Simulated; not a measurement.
A 4-atom cell of WO3 (Pm-3m) from a materials database, relaxed with r2SCAN. It is cubic, Pm-3m (No. 221); a = 3.796 Å in the conventional setting, 13.68 Å³ an atom. W is surrounded by 6 O at 1.90 Å; O is surrounded by 2 W at 1.90 Å.

The axes x, y and z are those of this cell:
```yaml
crystal:
  lattice:
    - [3.79643, 0.00000, 0.00000]
    - [0.00000, 3.79643, 0.00000]
    - [0.00000, 0.00000, 3.79643]
  atoms:
    - { symbol: W, position: [0.00000, 0.00000, 0.00000] }
    - { symbol: O, position: [0.00000, 0.00000, 0.50000] }
    - { symbol: O, position: [0.00000, 0.50000, 0.00000] }
    - { symbol: O, position: [0.50000, 0.00000, 0.00000] }
```

Unstrained: PBE gives an indirect gap of 0.653 eV, from R to Γ; the least direct gap is 1.689 eV at Γ. With r2SCAN the valence top lies at R and the conduction bottom at Γ, 0.934 eV higher; the smallest vertical gap, at Γ, is 2.022 eV. HSE06 gives an indirect gap of 1.678 eV, from R to Γ; the least direct gap is 2.783 eV at Γ. Meshes: PBE 6×6×6, r2SCAN 6×6×6, HSE06 4×4×4. Strains are changes of length per length. After each strain the atoms were relaxed again with r2SCAN within the symmetry that the strain leaves, so tilts or polar shifts that break it weren't tested; points keep the names that they have in the unstrained zone. Calculated for a static, non-magnetic cell.

Q: Estimate what isotropic -2.06 % on every length does to the gap.

A: PBE: the gap goes from 0.653 to 0.738 eV (+0.085 eV). r2SCAN: the gap goes from 0.934 to 1.041 eV (+0.107 eV). HSE06: the gap goes from 1.678 to 1.810 eV (+0.132 eV). The r2SCAN energy rises by 44.8 meV an atom.

Q: Apply epitaxial -3.45 % in the xy plane, free normal strain +0.56 %. How far does the gap move, against the unstrained cell?

A: PBE: the gap goes from 0.653 to 0.658 eV (+0.005 eV). r2SCAN: the gap goes from 0.934 to 0.956 eV (+0.022 eV). HSE06: the gap goes from 1.678 to 1.711 eV (+0.033 eV). The r2SCAN energy rises by 81.3 meV an atom.

Q: One strain changed the r2SCAN stress by xx +0.62, yy +8.53, zz +0.62 GPa (compression positive) and the gap by -0.018 eV (PBE), -0.017 eV (r2SCAN), -0.018 eV (HSE06). Which kind of strain was it, and roughly how large?

A: Uniaxial -1.2 % along y, other directions held. The pattern of the stress gives the kind; the size needs the stiffness, so it is an estimate.

Q: One strain changed the r2SCAN stress by xx +1.97, yy +1.97, zz +28.92 GPa (compression positive) and the gap by -0.055 eV (PBE), -0.052 eV (r2SCAN), -0.057 eV (HSE06). Which kind of strain was it, and roughly how large?

A: Uniaxial -3.59 % along z, other directions held. The pattern of the stress gives the kind; the size needs the stiffness, so it is an estimate.

Spin-orbit coupling is left out, which matters wherever the heavy atoms make up the band edges.

The meshes of the hybrids are coarse, so their gaps aren't converged to the digits shown.

Wall time of the runs with 4 atoms in the input: PBE single point (5 runs), 0.72 to 1.1 s each; r2SCAN single point (5 runs), 1.5 to 2.5 s each; HSE06 single point (5 runs), 13 to 18 s each. They ran on 4 threads of Intel Xeon Platinum 8259CL (Skylake/Cascade Lake). Launch command: `dft run input.yaml --threads 4 --pin off --max-ram 4608MiB --backend cpu --events-out ev --progress --plain --runs-dir out`. This isn't a like-for-like benchmark. The hosts were shared, and the program was a development build.
